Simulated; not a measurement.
Runs of the program on Pt. The structure is cubic, space group Fm-3m (No. 225). Conventional cell: a = 3.922 Å, b = 3.922 Å, c = 3.922 Å, α = 90.00°, β = 90.00°, γ = 90.00°. Pt (site symmetry m-3m) is surrounded by 12 Pt at 2.77 Å.

```csv
task,level,potentials or basis,spin,U,cell,k mesh,cutoff (eV),smearing,start of the occupations,double counting,hubbard projectors,sphere radius (all atoms),basis error allowed,other keys,pressure (GPa),moment (μB)
band structure,r2SCAN+U,all-electron PAW datasets made for the crystal,off,Pt d U = 7 eV,cell strained at random at fixed volume,12 × 12 × 12,310,fermi-dirac 0.15 eV,auto,amf,augmentation-sphere,-,-,-,7.5,-
projected density of states,LDA,"all-electron LAPW, inner shells corrected to Dirac's equation","collinear, random start",-,volume scaled by 0.8,12 × 12 × 12,346,cold 0.05 eV,-,-,-,-,0.0005 eV/atom,-,(a),0.05
band structure,r2SCAN+D4,"all-electron LAPW, scalar-relativistic","collinear, ferromagnetic start",-,as given,12 × 12 × 12,611,tetrahedron,-,-,-,0.971 Å,0.002 eV/atom,hamiltonian.pseudopotentials.lapw.muffin_tin_radii = 0.971,1.9,0.00
relaxation of cell and atoms,r2SCAN+rVV10,all-electron PAW datasets made for the crystal,off,-,relaxed from: cell strained at random at fixed volume,12 × 12 × 12,-,fermi-dirac 0.025 eV,-,-,-,-,-,-,0.0,-
band structure,PBEsol+D3(BJ),"all-electron LAPW, scalar-relativistic","non-collinear, ferromagnetic start",-,cell strained at random at fixed volume,9 × 9 × 9,302,fermi-dirac 0.1 eV,-,-,-,-,0.0005 eV/atom,-,-8.7,0.00
projected density of states,PBEsol,"all-electron LAPW, scalar-relativistic","collinear, ferromagnetic start",-,cell strained at random at fixed volume,12 × 12 × 12,280,cold 0.05 eV,-,-,-,-,0.001 eV/atom,-,-0.5,0.00
```

Task: Fill in the values left out.

Result: (a) 105.2.

Caveats: spin-orbit coupling is left out, which moves the levels of the heavy elements (some runs); the starting moments weren't kept (some runs); pairwise dispersion overbinds metals, which lowers pressure and volume (some runs); the program warned that the printed levels may be off, so bands, gaps and densities of states are rough (some runs); U without spin polarisation on a metal has little footing (some runs); the U is typed as a test and isn't derived for this compound (some runs); with tetrahedron occupations forces and stress needn't match the slope of the energy (some runs).

The runs don't all hold the same shells in valence.

Runs at the PBE level aren't shown here.

Time and hardware: 6 timed runs behind this needed 64 s to 5.1 min of wall time each (median 3.9 min), on one thread of Intel Xeon Platinum 8488C (Sapphire Rapids). Of these: r2SCAN+U band structure, 64 s; r2SCAN+D4 band structure, 3.2 min; PBEsol+D3(BJ) band structure, 5.1 min. Launch command: `dft run input.yaml --threads 1 --pin off --max-ram 2560MiB --backend cpu --events-out ev --progress --plain --runs-dir out`. Each time covers all that its run computed. The hosts were shared, and the program was a development build.
